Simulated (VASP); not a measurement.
Y2CI2: single point with PBEsol

The system is Y2CI2.

```xyz
5
Lattice="3.8575 0.0000 0.0000 -1.9288 3.3407 0.0000 0.0000 0.0000 10.4702" Properties=species:S:1:pos:R:3 pbc="T T T"
Y     0.0000    2.2272    1.3096
Y     1.9288    1.1136    9.1607
C     0.0000    0.0000    0.0000
I     0.0000    2.2272    7.0071
I     1.9288    1.1136    3.4631
```

The cell comes from a database or a generator and needn't be the stable form of this composition.

```json
{
  "Program": "VASP 6.6.1",
  "Task": "single point",
  "Functional": "PBEsol",
  "Potentials or basis": "VASP PAW PBE potentials, release 64 (Y_sv, C, I)",
  "Cutoff": "520 eV",
  "k mesh": "4 × 4 × 4",
  "Occupations": "gaussian, width 0.01 eV",
  "Spin": "no spin polarisation",
  "Dipole correction": "no",
  "Further INCAR settings": "ALGO = Normal; EDIFF = 1e-06; NBANDS = 28"
}
```

```yaml
Pressure: -1.3 GPa
Largest_force: 0.156 eV/Å
Band_gap_on_the_k_mesh: 0.36 eV, indirect (least direct gap 0.79 eV)
```

Forces on the atoms (eV/Å):
```
Y    0.000  0.000 -0.084
Y    0.000  0.000  0.084
C    0.000  0.000  0.000
I    0.000  0.000  0.156
I    0.000  0.000 -0.156
```

Levels at points of the mesh, in eV from the valence-band top:
| k point | band 18 | band 19 | band 20 | band 21 | band 22 | band 23 |
| --- | --- | --- | --- | --- | --- | --- |
| (0.00, 0.00, 0.00) | -0.76 | 0.00 | 0.00 | 2.26 | 2.26 | 2.53 |
| (0.50, 0.00, 0.00) | -1.53 | -0.59 | -0.43 | 0.36 | 3.58 | 4.01 |
| (0.00, 0.00, 0.50) | -0.78 | -0.08 | -0.08 | 2.26 | 2.26 | 2.67 |
| (0.50, 0.00, 0.50) | -1.72 | -0.62 | -0.38 | 0.43 | 3.51 | 3.72 |

Run time: 61 s on 1 thread of Intel(R) Xeon(R) Platinum 8488C (Sapphire Rapids), on a shared host, peak memory 0.27 GiB.

Caveat: the k mesh is coarse (spacing up to 0.47 Å⁻¹), so the values aren't converged; the PAW data sets were made with another functional, which shifts forces and pressure a little; spin-orbit coupling is left out, which moves the levels of the heavy elements; this functional lacks dispersion, which binds the layers, so the pressure and a relaxed spacing across them are unreliable. PBEsol gaps usually lie below the measured ones, often by a third to a half.
